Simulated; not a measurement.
# TlBiSe2 (R-3m): further runs

The runs below take TlBiSe2 through relaxation of cell and atoms, with PBEsol.

All numbers are computed with an electronic-structure code; they aren't measurements. Logs are shortened: lines on timing, memory, paths and dates and some standing lists are left out, and cuts for length are marked.

## (1) The structure

The structure is trigonal, space group R-3m (No. 166). Conventional cell: a = 4.282 Å, b = 4.282 Å, c = 22.755 Å, α = 90.00°, β = 90.00°, γ = 120.00°. Around Bi (site symmetry -3m) lie 6 Se at 2.97 Å. Tl (site symmetry -3m) has 6 Se at 3.28 Å as nearest neighbours. Se (site symmetry 3m) has 3 Bi at 2.97 Å and 3 Tl at 3.28 Å as nearest neighbours.

The cell comes from a database or a generator and needn't be the stable form of this composition.

## (2) Relaxation of cell and atoms, PBEsol, target pressure 10 GPa, at which the enthalpy is minimised

Contents of input.yaml:

```yaml
crystal:
  lattice:
    - [2.1411642013, 1.236201728, 7.58498069]
    - [-2.1411642013, 1.236201728, 7.58498069]
    - [0.0, -2.472403456, 7.58498069]
  atoms:
    - { symbol: Bi, position: [0.0, 0.0, 0.0] }
    - { symbol: Tl, position: [0.5, 0.5, 0.5] }
    - { symbol: Se, position: [0.26119637, 0.26119637, 0.26119637] }
    - { symbol: Se, position: [0.73880363, 0.73880363, 0.73880363] }
kpoints:
  mp_grid: { grid: [7, 7, 7] }
scf:
  occupations: { method: fermi_dirac, width: 0.05 }
hamiltonian:
  xc: pbesol
  pseudopotentials: { kind: all_electron, lapw: { basis_error: 0.002 } }
output:
  forces: true
  stress: true
relax:
  f_tol: 0.005
  max_steps: 60
  cell: { p_target: 10 }
```

Potentials or basis: all-electron LAPW, scalar-relativistic.

On the command line:

```sh
> dft run input.yaml --threads 2 --pin off --max-ram 8192MiB --backend cpu --events-out ev --progress --plain --runs-dir out
```

What it wrote:

```text
Warning: RAYON_NUM_THREADS=2 ignored (pool sized by the plan → 2); use --threads N
The last accepted step is kept in <dir> (removed where the run ends without a failure and the disk answers)
LAPW: plane waves up to 7.282 Å⁻¹, error target 2.0e-3 eV per atom; small_component_spin mean_spin; Se in spheres of 1.359 Å, 24 of its electrons in bands, Dirac shells []; Tl in spheres of 1.527 Å, 35 of its electrons in bands, Dirac shells []; Bi in spheres of 1.520 Å, 37 of its electrons in bands, Dirac shells [] (how accurate: hamiltonian.pseudopotentials.lapw.basis_error, Limitations)
Engine: dft, x86_64-unknown-linux-gnu
Pseudopotentials: kind: all_electron
Pseudopotential: Bi, LAPW, valence charge 37, lapw/all_electron/scalar/gaussian/Bi, Koelling and Harmon's equation, gaussian nucleus
Pseudopotential: Tl, LAPW, valence charge 35, lapw/all_electron/scalar/gaussian/Tl, Koelling and Harmon's equation, gaussian nucleus
Pseudopotential: Se, LAPW, valence charge 24, lapw/all_electron/scalar/gaussian/Se, Koelling and Harmon's equation, gaussian nucleus
Functional definition: PBEsol
  exchange = pbesol_x
  correlation = pbesol_c
Crystal: 4 atoms, lattice volume = 120.461 Å³
Basis set: ecut = 202.0197837319233 eV, 785 PW (Γ), FFT grids on a1−a3, a2−a3, a3, exchange–correlation at level 2
Bands: 72, of which v1, the nominal top of the filled ones, is band 60 counted from 1 (59 counted from 0)
Symmetry: 12 space group operations
Space group: R-3m (ITA 166), of the structure as read, at distance tolerance 4.9e-5 Å
k-points: 44 of 343
Non-local potential: Bi, projectors of the file, none
Non-local potential: Tl, projectors of the file, none
Non-local potential: Se, projectors of the file, none
Initial density: superposition of atomic densities (chi_scale 0.1, normalization cell, long waves kept (reshape's long-wave potential 0.76 eV rms))
Initial wavefunctions: plane waves of lowest kinetic energy (no species holds an atomic orbital)
Functional: x = pbesol(κ = 0.804, μ = 0.12345679012345678), c = pbesol(β = 0.046)
iter 1 solved again at ethr=1.59e-3 eV; its pass at ethr=1.00e-1 eV (dr2=1.91e0 eV) is discarded
SCF iter   1: F=—  HF=-1268343.114121 eV  |F-HF|=—  |Δ(HF+E_count)|=         —  Δρ=2.47e-2  dr2=1.91e0  ethr=1.59e-3  ⟨swp⟩=2.0  Hψ=19415  notcnv=0
preconditioner: auto → Resta (q_TF=auto, 2.727 Å⁻¹)  ε∞=2.6  [insulator: Δε(μ)=0.525 eV  Ē_g=16.762 eV  σ=0.050 eV  W_gap=0.99  n_scr=36 (ndim 8)  ℏωp=21.4 eV  f_vac=0.167  D(μ)=0.00/eV (n_scr^D=0)  ε∞_Penn≈2.6]
iter 2 solved again at ethr=1.29e-4 eV; its pass at ethr=1.59e-3 eV (dr2=1.55e-1 eV) is discarded
SCF iter   2: F=—  HF=-1268342.545407 eV  |F-HF|=—  |Δ(HF+E_count)|=   5.69e-1  Δρ=7.80e-3  dr2=1.55e-1  ethr=1.29e-4  ⟨swp⟩=2.0  Hψ=16332  notcnv=0
SCF iter   3: F=—  HF=-1268342.526278 eV  |F-HF|=—  |Δ(HF+E_count)|=   1.91e-2  Δρ=4.74e-3  dr2=5.73e-2  ethr=1.29e-4  ⟨swp⟩=2.0  Hψ=9236  notcnv=0
SCF iter   4: F=—  HF=-1268342.524810 eV  |F-HF|=—  |Δ(HF+E_count)|=   1.47e-3  Δρ=9.32e-4  dr2=1.23e-3  ethr=4.78e-5  ⟨swp⟩=2.0  Hψ=9297  notcnv=0
SCF iter   5: F=—  HF=-1268342.523652 eV  |F-HF|=—  |Δ(HF+E_count)|=   1.16e-3  Δρ=2.31e-4  dr2=7.50e-5  ethr=1.03e-6  ⟨swp⟩=2.3  Hψ=9259  notcnv=0
SCF iter   6: F=—  HF=-1268342.523712 eV  |F-HF|=—  |Δ(HF+E_count)|=   6.00e-5  Δρ=1.02e-4  dr2=1.64e-5  ethr=6.25e-8  ⟨swp⟩=3.0  Hψ=9488  notcnv=0
SCF iter   7: F=—  HF=-1268342.523728 eV  |F-HF|=—  |Δ(HF+E_count)|=   1.60e-5  Δρ=3.26e-5  dr2=2.12e-6  ethr=1.36e-8  ⟨swp⟩=3.0  Hψ=9489  notcnv=0
SCF iter   8: F=—  HF=-1268342.523731 eV  |F-HF|=—  |Δ(HF+E_count)|=   3.15e-6  Δρ=7.13e-6  dr2=1.11e-7  ethr=1.76e-9  ⟨swp⟩=3.0  Hψ=9610  notcnv=0
SCF iter   9: F=-1268342.523731 eV  HF=-1268342.523731 eV  |F-HF|=9.31e-10  |Δ(HF+E_count)|=   1.00e-8  Δρ=2.65e-6  dr2=1.69e-8  ethr=9.23e-11  ⟨swp⟩=3.0  Hψ=9648  notcnv=0
SCF 1 converged in 9 iterations: F = -1268342.523731 eV  dr2 = 1.69e-8
relax step   1: F+E_penalty+E_count = -1268342.52373098 eV  Δ(F+E_penalty+E_count) = +0.000e0 eV  max|allowed force component| = 4.500e-2 eV/Å  Δτ_max = 0.0000 Å  P = -1.607 GPa  Ω = 120.461 Å³  (9 SCF iters, accepted)
Crystal: 4 atoms, lattice volume = 103.918 Å³
Basis set: ecut = 222.9268197256617 eV, 785 PW (Γ), FFT grids on a1−a3, a2−a3, a3, exchange–correlation at level 2
Initial density: handed on by an earlier stage of this run
Initial wavefunctions: those handed on with the density
iter 1 solved again at ethr=2.90e-5 eV; its pass at ethr=1.00e-1 eV (dr2=3.48e-2 eV) is discarded
SCF iter   1: F=—  HF=-1268342.305536 eV  |F-HF|=—  |Δ(HF+E_count)|=         —  Δρ=3.74e-3  dr2=3.52e-2  ethr=2.90e-5  ⟨swp⟩=3.7  Hψ=16000  notcnv=0
preconditioner: auto → Resta (q_TF=auto, 2.795 Å⁻¹)  ε∞=2.7  [insulator: Δε(μ)=0.293 eV  Ē_g=17.661 eV  σ=0.050 eV  W_gap=0.89  n_scr=36 (ndim 8)  ℏωp=23.0 eV  f_vac=0.135  D(μ)=0.02/eV (n_scr^D=0)  ε∞_Penn≈2.7]
SCF iter   2: F=—  HF=-1268342.293847 eV  |F-HF|=—  |Δ(HF+E_count)|=   1.17e-2  Δρ=1.59e-3  dr2=6.30e-3  ethr=2.90e-5  ⟨swp⟩=2.0  Hψ=9231  notcnv=0
SCF iter   3: F=—  HF=-1268342.292447 eV  |F-HF|=—  |Δ(HF+E_count)|=   1.40e-3  Δρ=8.05e-4  dr2=1.37e-3  ethr=5.25e-6  ⟨swp⟩=2.0  Hψ=9231  notcnv=0
iter 4 solved again at ethr=9.59e-8 eV; its pass at ethr=1.15e-6 eV (dr2=1.15e-4 eV) is discarded
SCF iter   4: F=—  HF=-1268342.292260 eV  |F-HF|=—  |Δ(HF+E_count)|=   1.88e-4  Δρ=2.39e-4  dr2=1.15e-4  ethr=9.59e-8  ⟨swp⟩=2.0  Hψ=15701  notcnv=0
SCF iter   5: F=—  HF=-1268342.292242 eV  |F-HF|=—  |Δ(HF+E_count)|=   1.81e-5  Δρ=6.86e-5  dr2=8.74e-6  ethr=9.59e-8  ⟨swp⟩=2.0  Hψ=9229  notcnv=0
SCF iter   6: F=—  HF=-1268342.292245 eV  |F-HF|=—  |Δ(HF+E_count)|=   3.56e-6  Δρ=1.30e-5  dr2=3.72e-7  ethr=7.28e-9  ⟨swp⟩=3.0  Hψ=9357  notcnv=0
SCF iter   7: F=—  HF=-1268342.292245 eV  |F-HF|=—  |Δ(HF+E_count)|=   1.04e-7  Δρ=5.66e-6  dr2=5.39e-8  ethr=3.10e-10  ⟨swp⟩=2.8  Hψ=9299  notcnv=0
[... 10 lines left out ...]
SCF iter   3: F=—  HF=-1268341.935713 eV  |F-HF|=—  |Δ(HF+E_count)|=   1.83e-2  Δρ=5.37e-4  dr2=1.46e-3  ethr=1.22e-6  ⟨swp⟩=2.0  Hψ=16009  notcnv=0
SCF iter   4: F=—  HF=-1268341.935372 eV  |F-HF|=—  |Δ(HF+E_count)|=   3.41e-4  Δρ=1.39e-4  dr2=2.43e-5  ethr=1.21e-6  ⟨swp⟩=2.0  Hψ=9114  notcnv=0
SCF iter   5: F=—  HF=-1268341.935372 eV  |F-HF|=—  |Δ(HF+E_count)|=   5.50e-7  Δρ=3.11e-5  dr2=7.92e-7  ethr=2.02e-8  ⟨swp⟩=2.0  Hψ=9115  notcnv=0
SCF iter   6: F=—  HF=-1268341.935372 eV  |F-HF|=—  |Δ(HF+E_count)|=   2.21e-7  Δρ=9.07e-6  dr2=7.82e-8  ethr=6.60e-10  ⟨swp⟩=2.7  Hψ=9182  notcnv=0
SCF iter   7: F=-1268341.935372 eV  HF=-1268341.935372 eV  |F-HF|=2.33e-9  |Δ(HF+E_count)|=   7.38e-8  Δρ=2.89e-6  dr2=8.81e-9  ethr=6.52e-11  ⟨swp⟩=3.0  Hψ=9270  notcnv=0
SCF 3 converged in 7 iterations: F = -1268341.935372 eV  dr2 = 8.81e-9
relax step   3: F+E_penalty+E_count = -1268341.93537214 eV  Δ(F+E_penalty+E_count) = +3.569e-1 eV  max|allowed force component| = 8.027e-2 eV/Å  Δτ_max = 0.1801 Å  P = +11.669 GPa  Ω = 95.715 Å³  (7 SCF iters, accepted)
Crystal: 4 atoms, lattice volume = 98.064 Å³
Basis set: ecut = 231.71256999185445 eV, 785 PW (Γ), FFT grids on a1−a3, a2−a3, a3, exchange–correlation at level 2
iter 1 solved again at ethr=1.89e-6 eV; its pass at ethr=1.00e-1 eV (dr2=2.26e-3 eV) is discarded
SCF iter   1: F=—  HF=-1268342.102915 eV  |F-HF|=—  |Δ(HF+E_count)|=         —  Δρ=1.06e-3  dr2=2.21e-3  ethr=1.89e-6  ⟨swp⟩=3.9  Hψ=17757  notcnv=0
preconditioner: auto → Kerker (q_TF=auto, 2.822 Å⁻¹)  [metal: Δε(μ)=0.054 eV  Ē_g=17.822 eV  σ=0.050 eV  W_gap=0.26  n_scr=36 (ndim 8)  ℏωp=23.7 eV  f_vac=0.108  D(μ)=0.39/eV (n_scr^D=0)]
SCF iter   2: F=—  HF=-1268342.102457 eV  |F-HF|=—  |Δ(HF+E_count)|=   4.58e-4  Δρ=6.69e-4  dr2=1.20e-3  ethr=1.84e-6  ⟨swp⟩=2.0  Hψ=9157  notcnv=0
SCF iter   3: F=—  HF=-1268342.102257 eV  |F-HF|=—  |Δ(HF+E_count)|=   2.00e-4  Δρ=3.34e-4  dr2=4.23e-4  ethr=1.00e-6  ⟨swp⟩=2.0  Hψ=9158  notcnv=0
SCF iter   4: F=—  HF=-1268342.102204 eV  |F-HF|=—  |Δ(HF+E_count)|=   5.22e-5  Δρ=1.25e-4  dr2=1.08e-4  ethr=3.53e-7  ⟨swp⟩=2.0  Hψ=9158  notcnv=0
[... 33 lines left out ...]
relax step   6: F+E_penalty+E_count = -1268342.10390821 eV  Δ(F+E_penalty+E_count) = +1.340e-2 eV  max|allowed force component| = 1.205e-2 eV/Å  Δτ_max = 0.0087 Å  P = +9.965 GPa  Ω = 98.007 Å³  (7 SCF iters, accepted)
Crystal: 4 atoms, lattice volume = 97.940 Å³
Basis set: ecut = 231.90890347253048 eV, 785 PW (Γ), FFT grids on a1−a3, a2−a3, a3, exchange–correlation at level 2
iter 1 solved again at ethr=1.14e-8 eV; its pass at ethr=1.00e-1 eV (dr2=1.37e-5 eV) is discarded
SCF iter   1: F=—  HF=-1268342.099737 eV  |F-HF|=—  |Δ(HF+E_count)|=         —  Δρ=5.91e-5  dr2=1.58e-5  ethr=1.14e-8  ⟨swp⟩=4.9  Hψ=17512  notcnv=0
preconditioner: auto → Kerker (q_TF=auto, 2.822 Å⁻¹)  [metal: Δε(μ)=0.074 eV  Ē_g=17.830 eV  σ=0.050 eV  W_gap=0.35  n_scr=36 (ndim 8)  ℏωp=23.7 eV  f_vac=0.110  D(μ)=0.31/eV (n_scr^D=0)]
SCF iter   2: F=—  HF=-1268342.099736 eV  |F-HF|=—  |Δ(HF+E_count)|=   1.29e-6  Δρ=4.17e-5  dr2=1.05e-5  ethr=1.14e-8  ⟨swp⟩=2.0  Hψ=9150  notcnv=0
SCF iter   3: F=—  HF=-1268342.099734 eV  |F-HF|=—  |Δ(HF+E_count)|=   2.00e-6  Δρ=1.60e-5  dr2=2.08e-6  ethr=8.75e-9  ⟨swp⟩=2.0  Hψ=9150  notcnv=0
SCF iter   4: F=—  HF=-1268342.099734 eV  |F-HF|=—  |Δ(HF+E_count)|=   1.63e-8  Δρ=9.39e-6  dr2=6.45e-7  ethr=1.74e-9  ⟨swp⟩=2.0  Hψ=9150  notcnv=0
iter 5 solved again at ethr=4.44e-11 eV; its pass at ethr=5.37e-10 eV (dr2=5.33e-8 eV) is discarded
SCF iter   5: F=-1268342.099734 eV  HF=-1268342.099734 eV  |F-HF|=1.23e-8  |Δ(HF+E_count)|=   4.58e-7  Δρ=5.98e-6  dr2=5.32e-8  ethr=4.44e-11  ⟨swp⟩=2.0  Hψ=15626  notcnv=0
SCF 7 converged in 5 iterations: F = -1268342.099734 eV  dr2 = 5.32e-8
relax step   7: F+E_penalty+E_count = -1268342.09973352 eV  Δ(F+E_penalty+E_count) = +4.175e-3 eV  max|allowed force component| = 1.194e-4 eV/Å  Δτ_max = 0.0023 Å  P = +9.999 GPa  Ω = 97.940 Å³  (5 SCF iters, accepted)
Basis set: ecut = 231.90890347253048 eV, 773 PW (Γ), FFT grids on a1−a3, a2−a3, a3, exchange–correlation at level 2
iter 1 solved again at ethr=5.17e-11 eV; its pass at ethr=1.00e-1 eV (dr2=6.20e-8 eV) is discarded
SCF iter   1: F=—  HF=-1268342.099819 eV  |F-HF|=—  |Δ(HF+E_count)|=         —  Δρ=8.47e-6  dr2=5.67e-8  ethr=5.17e-11  ⟨swp⟩=5.9  Hψ=26261  notcnv=0  reapply=43
preconditioner: auto → Kerker (q_TF=auto, 2.822 Å⁻¹)  [metal: Δε(μ)=0.074 eV  Ē_g=17.829 eV  σ=0.050 eV  W_gap=0.35  n_scr=36 (ndim 8)  ℏωp=23.7 eV  f_vac=0.110  D(μ)=0.31/eV (n_scr^D=0)]
SCF iter   2: F=-1268342.099820 eV  HF=-1268342.099820 eV  |F-HF|=8.71e-8  |Δ(HF+E_count)|=   1.42e-6  Δρ=5.40e-6  dr2=3.94e-8  ethr=4.72e-11  ⟨swp⟩=2.0  Hψ=9150  notcnv=0
SCF 8 converged in 2 iterations: F = -1268342.099820 eV  dr2 = 3.94e-8
relax step   8: F+E_penalty+E_count = -1268342.09982039 eV  Δ(F+E_penalty+E_count) = -8.687e-5 eV  max|allowed force component| = 1.153e-4 eV/Å  Δτ_max = 0.0000 Å  P = +9.998 GPa  Ω = 97.940 Å³  stress off target by 8.57e-3 GPa  SCF on the basis re-selected at this cell (its energy is not comparable with the rows above)  (2 SCF iters)
basis re-selected at this cell: Δ(F+E_penalty+E_count) = -8.687e-5 eV, ΔP = -0.000 GPa vs the last step (what re-selecting the basis moved, after the strain that the cell walked since its last selection, with what the two solves' SCF thresholds leave and, on support functions, any second-order correction that the steps lacked; it is no measure of the basis error at this ecutwfc). The dense FFT grid was sized anew with the basis: this SCF ran on 24×24×40 points, the steps before it on 20×20×40, so part of this shift can come from that change (see relax.cell in the input reference). This SCF's stress stands 8.57e-3 GPa from its target on what of the cell is left free (relax.cell.stress_tol is 5.00e-2 GPa) and its largest allowed force component is 1.15e-4 eV/Å (relax.f_tol is 5.00e-3 eV/Å): within both
SCF converged after 2 iterations
Free energy (F): -1268342.099820 eV
Harris-Foulkes:  -1268342.099820 eV  (|F-HF|=8.71e-8)
Internal energy: -1268342.097511 eV  (E = F + TS)
E sigma→0 (E₀):  -1268342.098666 eV
Entropy (-TS):   -0.002309 eV (-0.577 meV/atom)
Fermi energy:    14.832253 eV
--- Per-component energies (eV) ---
  E_band       = -7436.647065
  E_kinetic    = 1445402.155235
  E_xc         = -25561.224912
  E_electrostatic = -2688183.027833  (all electrons and nuclei)
  E_smearing   = -0.002309  (= −TS)
  E_closure    = 0.000000  (closes the sum)
  E_atoms      = -1268326.277691  (free atoms, spherical and without spin; not in F)
  Σ components = -1268342.099820   (vs F -1268342.099820, Δ=0.00e0)
  Basis errors (estimates in eV, not in F): energy 1.1e-3 per atom: plane waves 1.0e-3 (5.9e-4 summed), levels above the bands 6.7e-74, relativity 5.9e-8, radial functions 3.9e-5, core shells 1.6e-6; eigenvalues (radial functions only) 3.5e-5; not estimated: angular momenta, meshes, grids; target (lapw.basis_error) 2.0e-3; muffin-tin radii Se 1.268 Å, Tl 1.426 Å, Bi 1.418 Å
--- Forces (eV/Å), atoms counted from 1 ---
  atom   1  Bi    -0.00000000    -0.00000000     0.00000000
  atom   2  Tl     0.00000000     0.00000000    -0.00000000
  atom   3  Se     0.00000000     0.00000000     0.00011530
  atom   4  Se     0.00000000    -0.00000000    -0.00011530
  max |Σ_I F_I| component: 1.33e-31 eV/Å
--- Stress (GPa, compression-positive) ---
       10.001879       0.000000       0.000000
        0.000000      10.001879       0.000000
        0.000000       0.000000       9.991434
  P = ⅓ Tr σ = 9.9984 GPa (99.984 kbar)
--- Relaxed structure (7 steps of the walk, 7 accepted, 1 SCFs on fresh bases) ---
  F+E_penalty+E_count = -1268342.09982039 eV   max|allowed force component| = 1.153e-4 eV/Å   (the final SCF, on the basis selected at the relaxed cell)
  cell:  # Å, volume = 97.9399 Å³
    - [2.024670669533562, 1.1689441560755416, 6.897002175912928]
    - [-2.024670669533562, 1.1689441560755416, 6.897002175912928]
    - [-1.1353066516515788e-32, -2.337888312151083, 6.897002175912928]
  atoms:
    - { symbol: Bi, position: [-2.6682257187213157e-19, -2.6682257187213725e-19, -2.668225718721344e-19] }
    - { symbol: Tl, position: [0.49999999999999994, 0.49999999999999994, 0.49999999999999994] }
    - { symbol: Se, position: [0.25390010886001285, 0.25390010886001285, 0.25390010886001285] }
    - { symbol: Se, position: [0.7460998911399872, 0.7460998911399872, 0.7460998911399872] }
```

It took 4.6 min on 2 threads of Intel Xeon at 2.50GHz (Skylake/Cascade Lake), shared host; peak memory 0.7 GiB.

What came out:

* Free energy: -1268342.0998 eV
* Relaxed volume: 24.48 Å³/atom
* Relaxed cell: a = 7.282 Å, b = 7.282 Å, c = 7.282 Å, α = 32.28°, β = 32.28°, γ = 32.28°
* Space group after relaxing (to 0.05 Å): R-3m (No. 166)
* Energy change on relaxing (the enthalpy is what falls): +106.0 meV/atom
* Ionic steps: 8
* Pressure after relaxing: 10.0 GPa

Step by step:
```csv
step,energy change (eV),largest force (eV/Å),volume (Å³)
1,0.0000,0.0450,120.46
2,0.2315,0.8175,103.92
3,0.5884,0.0803,95.71
4,0.4216,0.0002,98.06
5,0.4064,0.0542,98.24
6,0.4198,0.0120,98.01
7,0.4240,0.0001,97.94
8,0.4239,0.0001,97.94
```

Final structure:
```
Bi Tl Se
1.0
     2.02467    1.16894    6.89700
    -2.02467    1.16894    6.89700
     0.00000   -2.33789    6.89700
Bi Tl Se
1 1 2
Cartesian
  0.0000 0.0000 0.0000
  0.0000 0.0000 10.3455
  0.0000 0.0000 5.2534
  0.0000 0.0000 15.4376
```

Caveat: the volume moved by over 15 %; spin-orbit coupling is left out, which moves the levels of the heavy elements.

[end of part 1 of 2]
